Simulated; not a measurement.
# ZnSe (Stilleite) (F-43m): a series of runs, part 2 of 2

## 3. Electrostatic potential, revPBE+D4, spin-orbit coupling, no magnetisation (volume scaled by 0.92)

File input.yaml:

```yaml
crystal:
  lattice:
    - [0.0, 2.7561222157, 2.7561222157]
    - [2.7561222157, 0.0, 2.7561222157]
    - [2.7561222157, 2.7561222157, 0.0]
  atoms:
    - { symbol: Se, position: [0.75, 0.75, 0.75] }
    - { symbol: Zn, position: [0.0, 0.0, 0.0] }
hamiltonian:
  xc: revpbe
  pseudopotentials: { kind: nc_fr, accuracy: standard }
  dispersion: d4
magnetization:
  noncollinear: true
  spin_orbit: true
kpoints:
  mp_grid: { grid: [10, 10, 10] }
scf:
  occupations: { method: tetrahedron }
  algorithm: density_mixing
  mixing: { preconditioner: local_kerker }
output:
  forces: true
  stress: true
  write_density: true
  write_potential: true
  elf: true
  volumetric_format: npy
```

Potentials or basis: PseudoDojo standard (PBE files).

On the command line:

```console
$ dft run input.yaml --threads 1 --pin off --max-ram 2560MiB --backend cpu --events-out ev --progress --plain --runs-dir out
```

Standard output:

```text
Warning: output.forces, output.stress, relax.cell or npt_langevin: where a Kohn–Sham band that disperses or a degenerate level is filled in part under the method tetrahedron, the forces or the stress that this run publishes need not agree with its energy (scf.occupations.method in the input reference, under Limitations); prefer a smearing scheme for the forces or the stress
Warning: RAYON_NUM_THREADS=1 ignored (pool sized by the plan → 1); use --threads N
Engine: dft, aarch64-unknown-linux-gnu
Pseudopotentials: kind: nc_fr
Pseudopotential: Se, nc_fr, valence charge 16, recommended cutoff 1170.089609 eV (normal), Se.nc_fr.paw (PseudoDojo's, or run here from an input of PseudoDojo's; its table is named by hamiltonian.pseudopotentials.accuracy)
Pseudopotential: Zn, nc_fr, valence charge 20, recommended cutoff 1142.878222 eV (normal), Zn.nc_fr.paw (PseudoDojo's, or run here from an input of PseudoDojo's; its table is named by hamiltonian.pseudopotentials.accuracy)
Functional definition: revPBE
  parameter kappa = 1.245
  parameter beta = 0.06672455060314922
  exchange = pbe_x(kappa = kappa, mu = beta*pi^2/3)
  correlation = pbe_c(beta = beta)
non-collinear run that drives no moment, with spin-orbit: no starting moment large enough to seed its density (crystal.atoms[].spin), no starting occupations that ask for one, no magnetisation constraint and no magnetic field, so the semilocal B_xc is pinned to zero
Crystal: 2 atoms, lattice volume = 41.872 Å³
Basis set: ecut = 1170.089609 eV, 3839 PW (Γ), exchange–correlation on 90×90×90 points (8 copies of the dense FFT grid, shifted against one another)
Bands: 44, of which v1, the nominal top of the filled ones, is band 36 counted from 1 (35 counted from 0)
Symmetry: 24 space group operations + 24 with time reversal
Magnetic group: BNS 216.75 (UNI 1577), of the structure as read, at distance tolerance 3.5e-5 Å
k-points: 47 of 1000 (time reversal used)
Projection manifold: j_resolved (fully-relativistic pseudo-atomic orbitals)
Non-local potential: Se, projectors of the file, l = 0: 2, l = 1: 4, l = 2: 4
Non-local potential: Zn, projectors of the file, l = 0: 2, l = 1: 4, l = 2: 4
Initial density: superposition of atomic densities (chi_scale 0.1, normalization cell, long waves kept (reshape's long-wave potential 0.00 eV rms))
Initial wavefunctions: pseudopotential atomic-orbital guess
Functional: x = revpbe(κ = 1.245, μ = 0.2195149727645171), c = pbe(β = 0.06672455060314922)
spin=Noncollinear: local-Kerker preconditioning applied to the charge; magnetization (m_x, m_y, m_z) channels mix plain (no charge-response kernel on spin).
SCF iter   1: F=—  HF=-8992.000363 eV  |F-HF|=—  |Δ(HF+E_count)|=         —  Δρ=1.00e-1  dr2=3.05e0  dr2_m=0.00e0 (ungated)  ethr=3.10e-3  |M|=0.00e0 ∫|m|=0.00e0 μB  |m|>n=0.0e0 m-floor=0.0e0 τ_xc=0.0e0  β_m=0.30  ⟨swp⟩=9.7  Hψ=11170  notcnv=0
SCF iter   2: F=—  HF=-8991.311160 eV  |F-HF|=—  |Δ(HF+E_count)|=   6.89e-1  Δρ=5.91e-2  dr2=1.28e0  dr2_m=0.00e0 (ungated)  ethr=3.10e-3  |M|=0.00e0 ∫|m|=0.00e0 μB  |m|>n=0.0e0 m-floor=0.0e0 τ_xc=0.0e0  β_m=0.55  ⟨swp⟩=3.4  Hψ=3762  notcnv=0  defer=158
SCF iter   3: F=—  HF=-8990.861630 eV  |F-HF|=—  |Δ(HF+E_count)|=   4.50e-1  Δρ=1.35e-2  dr2=2.96e-2  dr2_m=0.00e0 (ungated)  ethr=3.10e-3  |M|=0.00e0 ∫|m|=0.00e0 μB  |m|>n=0.0e0 m-floor=0.0e0 τ_xc=0.0e0  β_m=0.74  ⟨swp⟩=3.4  Hψ=3908  notcnv=0  defer=158
SCF iter   4: F=—  HF=-8990.856817 eV  |F-HF|=—  |Δ(HF+E_count)|=   4.81e-3  Δρ=4.05e-3  dr2=5.23e-3  dr2_m=0.00e0 (ungated)  ethr=8.23e-5  |M|=0.00e0 ∫|m|=0.00e0 μB  |m|>n=0.0e0 m-floor=0.0e0 τ_xc=0.0e0  β_m=0.87  ⟨swp⟩=2.1  Hψ=4293  notcnv=0  defer=156
SCF iter   5: F=—  HF=-8990.855749 eV  |F-HF|=—  |Δ(HF+E_count)|=   1.07e-3  Δρ=1.38e-3  dr2=4.41e-4  dr2_m=0.00e0 (ungated)  ethr=1.45e-5  |M|=0.00e0 ∫|m|=0.00e0 μB  |m|>n=0.0e0 m-floor=0.0e0 τ_xc=0.0e0  β_m=0.92  ⟨swp⟩=3.1  Hψ=3823  notcnv=0  defer=156
SCF iter   6: F=—  HF=-8990.855654 eV  |F-HF|=—  |Δ(HF+E_count)|=   9.49e-5  Δρ=2.54e-4  dr2=1.64e-5  dr2_m=0.00e0 (ungated)  ethr=1.23e-6  |M|=0.00e0 ∫|m|=0.00e0 μB  |m|>n=0.0e0 m-floor=0.0e0 τ_xc=0.0e0  β_m=0.96  ⟨swp⟩=3.0  Hψ=3128  notcnv=0  defer=156
SCF iter   7: F=—  HF=-8990.855842 eV  |F-HF|=—  |Δ(HF+E_count)|=   1.88e-4  Δρ=3.29e-5  dr2=2.19e-7  dr2_m=0.00e0 (ungated)  ethr=4.57e-8  |M|=0.00e0 ∫|m|=0.00e0 μB  |m|>n=0.0e0 m-floor=0.0e0 τ_xc=0.0e0  β_m=0.98  ⟨swp⟩=3.0  Hψ=3250  notcnv=0  defer=156
SCF iter   8: F=-8990.855842 eV  HF=-8990.855842 eV  |F-HF|=4.92e-9  |Δ(HF+E_count)|=   1.03e-7  Δρ=7.58e-6  dr2=6.52e-9  dr2_m=0.00e0 (ungated)  ethr=2.78e-10  |M|=0.00e0 ∫|m|=0.00e0 μB  |m|>n=0.0e0 m-floor=0.0e0 τ_xc=0.0e0  ⟨swp⟩=14.3  Hψ=14605  notcnv=0
SCF 1 converged in 8 iterations: F = -8990.855842 eV  dr2 = 6.52e-9
SCF converged after 8 iterations
Stability not checked: this state was not tested for a lower state beside it, because cold or Methfessel-Paxton smearing, or corrected tetrahedra, fill the levels in a way that the test cannot read (fill_not_monotonic; see scf.lower_state_search)
Magnetization: |M| = 0.0000 μB,  M = (+0.0000, +0.0000, +0.0000) μB
Absolute magnetization: 0.0000 μB (∫|m|)
  site 0: m = (+0.0000, +0.0000, +0.0000) μB, |m| = 0.0000 μB  (R = 0.98 Å)
  site 1: m = (+0.0000, +0.0000, +0.0000) μB, |m| = 0.0000 μB  (R = 0.98 Å)
Free energy (F): -8990.855842 eV
Harris-Foulkes:  -8990.855842 eV  (|F-HF|=4.92e-9)
Internal energy: -8990.855842 eV  (E = F + TS)
E sigma→0 (E₀):  -8990.855842 eV
Fermi energy:    9.959274 eV
--- Per-component energies (eV) ---
  E_band       = -954.438325
  E_kinetic    = 4654.774062
  E_local      = -8330.570542  (includes V_loc(G=0)·N_el)
  E_nonlocal   = -2757.286041
  E_hartree    = 3316.629357
  E_xc         = -1274.353322
  E_vxc        = -1154.609789  (∫ρ·V_xc dr)
  E_ewald      = -4598.837678
  E_disp       = -1.211678  (pairwise vdW)
  E_smearing   = -0.000000  (= −TS)
  E_closure    = 0.000000  (closes the sum)
  Σ components = -8990.855842   (vs F -8990.855842, Δ=0.00e0)
--- Forces (eV/Å), atoms counted from 1 ---
  atom   1  Se     0.00000000    -0.00000000    -0.00000000
  atom   2  Zn    -0.00000000     0.00000000    -0.00000000
  max |Σ_I F_I| component: 6.48e-17 eV/Å
--- Stress (GPa, compression-positive) ---
        5.876221       0.000000      -0.000000
       -0.000000       5.876221       0.000000
       -0.000000       0.000000       5.876221
  P = ⅓ Tr σ = 5.8762 GPa (58.762 kbar)
--- Band table (eV; the first three rows and the last of 47) ---
  k-point 0: bands = ["-115.5567", "-115.5567", "-71.8268", "-71.8268", "-68.7625", "-68.7625", "-68.7625", "-68.7625", "-37.9092", "-37.9092", "-37.9092", "-37.9092", "-37.0176", "-37.0176", "-37.0132", "-37.0132", "-37.0132", "-37.0132", "-3.9613", "-3.9613", "2.8620", "2.8620", "2.8620", "2.8620", "3.0663", "3.0663", "3.4612", "3.4612", "3.4612", "3.4612", "9.5769", "9.5769", "9.9593", "9.9593", "9.9593", "9.9593", "11.6041", "11.6041", "15.5454", "15.5454", "15.6944", "15.6944", "15.6944", "15.6944"]
  k-point 1: bands = ["-115.5567", "-115.5567", "-71.8268", "-71.8268", "-68.7625", "-68.7625", "-68.7625", "-68.7625", "-37.9092", "-37.9092", "-37.9092", "-37.9092", "-37.0176", "-37.0176", "-37.0132", "-37.0132", "-37.0132", "-37.0132", "-3.8854", "-3.8854", "2.8583", "2.8698", "2.8698", "2.8812", "3.0751", "3.0751", "3.4509", "3.4558", "3.4558", "3.4788", "8.8306", "8.8306", "9.6139", "9.6139", "9.8355", "9.8452", "12.3289", "12.3289", "15.6122", "15.6122", "15.7994", "15.7994", "15.8865", "15.8886"]
  k-point 2: bands = ["-115.5567", "-115.5567", "-71.8268", "-71.8268", "-68.7626", "-68.7626", "-68.7625", "-68.7625", "-37.9092", "-37.9091", "-37.9091", "-37.9091", "-37.0176", "-37.0176", "-37.0132", "-37.0132", "-37.0131", "-37.0131", "-3.6754", "-3.6754", "2.8690", "2.9000", "2.9000", "2.9073", "3.1042", "3.1042", "3.4437", "3.4437", "3.4541", "3.5009", "7.3347", "7.3347", "9.3212", "9.3212", "9.5515", "9.5667", "12.8782", "12.8782", "16.1487", "16.1487", "16.1684", "16.1684", "16.2603", "16.2628"]
  k-point 46: bands = ["-115.5567", "-115.5567", "-71.8268", "-71.8268", "-68.7626", "-68.7626", "-68.7626", "-68.7626", "-37.9091", "-37.9090", "-37.9090", "-37.9090", "-37.0174", "-37.0173", "-37.0131", "-37.0131", "-37.0130", "-37.0130", "-2.6973", "-2.6942", "2.9412", "3.0742", "3.0919", "3.1884", "3.3180", "3.4001", "3.4144", "3.5279", "3.7723", "3.8601", "4.7113", "4.8190", "6.6717", "6.8188", "6.8652", "6.8708", "14.8276", "14.8504", "15.3280", "15.4410", "17.6525", "17.7080", "18.1094", "18.1297"]
```

rho_z.tsv:

```text
# z_ang	rho[e/angstrom^3]	m_x[e/angstrom^3]	m_y[e/angstrom^3]	m_z[e/angstrom^3]	m_norm[e/angstrom^3]
# format = dft-planar-average/11
# lattice	0.000000000	2.756122216	2.756122216
# lattice	2.756122216	0.000000000	2.756122216
# lattice	2.756122216	2.756122216	0.000000000
# sites	2
# site	34	4.134183324	4.134183324	4.134183324
# site	30	0.000000000	0.000000000	0.000000000
0.000000	1.959011e0	0.000000e0	0.000000e0	0.000000e0	0.000000e0
0.086617	1.911853e0	0.000000e0	0.000000e0	0.000000e0	0.000000e0
0.173233	1.818617e0	0.000000e0	0.000000e0	0.000000e0	0.000000e0
0.259850	1.649684e0	0.000000e0	0.000000e0	0.000000e0	0.000000e0
0.346466	1.391535e0	0.000000e0	0.000000e0	0.000000e0	0.000000e0
0.433083	1.073193e0	0.000000e0	0.000000e0	0.000000e0	0.000000e0
[... 37 lines left out ...]
3.724512	1.948205e0	0.000000e0	0.000000e0	0.000000e0	0.000000e0
3.811129	1.974247e0	0.000000e0	0.000000e0	0.000000e0	0.000000e0
```

Wall time 81 s (1 thread of Arm Neoverse V1, shared host); peak memory 0.8 GiB.

What came out:

```
Free energy            : -8990.8558 eV
Pressure               : 5.9 GPa
Band gap on the k mesh : 1.64 eV, direct
```

Caveat: the potentials were made for another functional, which shifts forces and pressure; with tetrahedron occupations forces and stress needn't match the slope of the energy.

## 4. Single point, B3LYP5, spin-orbit coupling, no magnetisation

File input.yaml:

```yaml
crystal:
  lattice:
    - [0.0, 2.8338, 2.8338]
    - [2.8338, 0.0, 2.8338]
    - [2.8338, 2.8338, 0.0]
  atoms:
    - { symbol: Se, position: [0.75, 0.75, 0.75] }
    - { symbol: Zn, position: [0.0, 0.0, 0.0] }
hamiltonian:
  xc: b3lyp5
  pseudopotentials: { kind: paw_fr }
magnetization:
  noncollinear: true
  spin_orbit: true
kpoints:
  mp_grid: { grid: [5, 5, 5] }
scf:
  occupations: { method: gaussian, width: 0.1 }
output:
  forces: true
  stress: true
  eigenvalues: true
```

Potentials or basis: built-in PAW.

On the command line:

```console
$ dft run input.yaml --threads 1 --pin off --max-ram 2560MiB --backend cpu --events-out ev --progress --plain --runs-dir out
```

Run time: 3.6 min. Hardware: 1 thread of Arm Neoverse V1, shared host; peak memory 1.4 GiB.

Results (log left out):

- Free energy: -8799.9650 eV
- Pressure: 4.0 GPa
- Band gap on the k mesh: 2.49 eV, direct

Levels at points of the mesh, in eV from the valence-band top:
```
           k point  band 26  band 27  band 28  band 29  band 30  band 31
(0.00, 0.00, 0.00)     0.00     0.00     0.00     2.49     2.49     7.09
```

Caveat: odd divisions of the mesh miss points on the zone boundary, where band edges often lie, so the gap on the mesh can be too wide; the PAW data sets come from PBE, with cores solved anew for the run's functional, which leaves a small shift of forces and pressure; the thresholds are loose for stress.

## 5. Summary

```csv
task,level,potentials or basis,spin,cell,k mesh,cutoff (eV),smearing,other keys,gap on the mesh (eV),pressure (GPa)
relaxation of cell and atoms,BPBE+D3(BJ),built-in PAW earlier set,off,relaxed,8 × 8 × 8,800,gaussian 0.01 eV,-,1.53,0.0
electrostatic potential,revPBE+D4,PseudoDojo standard (PBE files),"SOC, no magnetisation",volume scaled by 0.92,10 × 10 × 10,1170,tetrahedron,scf.algorithm = density_mixing; kpoints.mp_grid.grid = 10 × 10 × 10; …,1.64,5.9
single point,B3LYP5,built-in PAW,"SOC, no magnetisation",as given,5 × 5 × 5,420,gaussian 0.1 eV,-,2.49,4.0
```

Caveats: the PAW data sets come from PBE, with cores solved anew for the run's functional, which leaves a small shift of forces and pressure (some runs); the plane-wave basis is chosen anew once the cell has moved, so the energies of steps on either side of that aren't comparable (some runs); the dispersion damping was fitted for another functional or another form of the correction (some runs); the potentials were made for another functional, which shifts forces and pressure (some runs); with tetrahedron occupations forces and stress needn't match the slope of the energy (some runs); odd divisions of the mesh miss points on the zone boundary, where band edges often lie, so the gap on the mesh can be too wide (some runs); the thresholds are loose for stress (some runs).

Absolute energies hang on the potentials; compare differences alone.

## 6. How close it comes

Step 4. Against the measured gap of ZnSe, 2.695 eV (an exciton energy, a little under the gap; 300 K; “Alloy Disordering Effects on the Thermal Conductivity and Energy Gap Temperature Dependence of Cd1−xZnxSe Ternary Crystals Grown by the Bridgman Method”, 2023, pmc:10253836), the calculated 2.49 eV is off by -0.20 eV. The value is that of B3LYP5, without temperature or zero-point motion.
